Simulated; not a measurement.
**GeCl4: field gradients at two levels of theory**

Cell: a refined structure from the COD whose atoms were relaxed with PBE, the cell held.

Space group P2_1/c (No. 14); a = 9.6900, b = 6.4510, c = 9.7740 Å, β = 103.07°.

```csv
site,Wyckoff,site symmetry,x,y,z
Ge,4e,1,0.2515,0.5756,0.6374
Cl5,4e,1,0.3029,0.4210,0.4624
Cl9,4e,1,0.4314,0.5719,0.8102
Cl13,4e,1,0.0796,0.4186,0.6961
Cl17,4e,1,0.1903,0.8878,0.5815
```

One atom of each set is listed.

First run. Level of theory: DFT, PBE, plane waves and PAW, scalar-relativistic, 420 eV cutoff, Γ-centred 3×5×3 k-points, Fermi–Dirac smearing 0.01 eV.

| site | V_zz (10²¹ V/m²) | η |
| --- | --- | --- |
| Ge | 0.19 | 0.77 |
| Cl5 | 27.6 | 0.02 |
| Cl9 | 27.6 | 0.02 |
| Cl13 | 27.3 | 0.00 |
| Cl17 | 27.6 | 0.01 |

Second run. The same atoms and settings, except that the functional is r2SCAN and the cutoff is 500 eV.

(1) Given the first result, estimate the second.

Answers

(1) 

```
site  V_zz     η  change of V_zz
  Ge  0.20  0.77           +0.01
 Cl5  27.2  0.02           -0.49
 Cl9  27.1  0.02           -0.52
Cl13  26.8  0.00           -0.49
Cl17  27.1  0.01           -0.48
```

The largest change of V_zz is on Cl9, from 27.6 to 27.1. In per cent, |V_zz| changes by -2 on Cl (all sites that start above 0.5).

For the second run: The largest force is 0.3 eV/Å, so the atoms aren't at the calculated equilibrium and relaxing them would move these values.

Of two timed runs behind this (inputs of 20 atoms), the shorter needed 92 s of wall time and the longer 1.9 min, on 4 threads of Arm Neoverse N1. Launch command: `dft run input.yaml --threads 4 --pin off --max-ram 8192MiB --backend cpu --events-out ev --progress --plain --runs-dir out`. The hosts were shared, so the times are rough. The program was a development build.
